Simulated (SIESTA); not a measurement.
**TiRh under changes of volume**

One of the cells (14.955 Å³/atom); the others are scaled copies at fixed shape and fractional positions:

```
Rh Ti
1.0
     2.98800    0.00000    0.00000
     0.00000    2.98800    0.00000
     0.00000    0.00000    3.35000
Rh Ti
1 1
Direct
  0.00000 0.00000 0.00000
  0.50000 0.50000 0.50000
```

- Program: SIESTA 5.4.2
- Functional: LDA
- Potentials or basis: PseudoDojo 0.4 standard (LDA files)
- Basis: DZP (energy shift 0.003 Ry; two zetas on semicore shells)
- Grid cutoff: 800 Ry
- Energy shift: 0.003 Ry
- k mesh: 9 × 9 × 8
- Occupations: fermi-dirac, width 0.05 eV
- Spin: no spin polarisation

| volume (Å³/atom) | energy over the lowest point (meV/atom) | pressure (GPa) |
| --- | --- | --- |
| 14.057 | 0.00 | 1.8 |
| 14.356 | 1.30 | -3.0 |
| 14.656 | 10.96 | -7.2 |
| 14.955 | 27.99 | -10.9 |
| 15.254 | 51.70 | -14.3 |
| 15.553 | 81.22 | -17.2 |
| 15.852 | ? | ? |

Question: What does the run at 15.852 Å³/atom give?

Answer: Energy over the lowest point 116.01 meV/atom; pressure -19.8 GPa.

Worked out: A Birch-Murnaghan fit of order 3 (a polynomial in V^(-2/3)) to the other rows has its minimum at 14.16 Å³/atom with B0 = V·E''(V) = 228 GPa and B' = 4.5 at fixed shape and positions, which overstates the stiffness. It gives 116.02 meV/atom at 15.852 Å³/atom, against the run's 116.01, and -dE/dV = -19.9 GPa, against -19.8.

Energies are extrapolated to zero smearing.

Caveats: the basis of atomic orbitals isn't converged, which shifts pressures, moduli and gaps.

Cost: 7 timed runs behind this (LDA single point; inputs of 2 atoms) needed 81 s to 1.7 min of wall time each (median 89 s), on one thread of Arm Neoverse V1. Launch command of the longest: `siesta < TiRh.fdf > TiRh.out 2>&1`. The hosts were shared with other jobs.
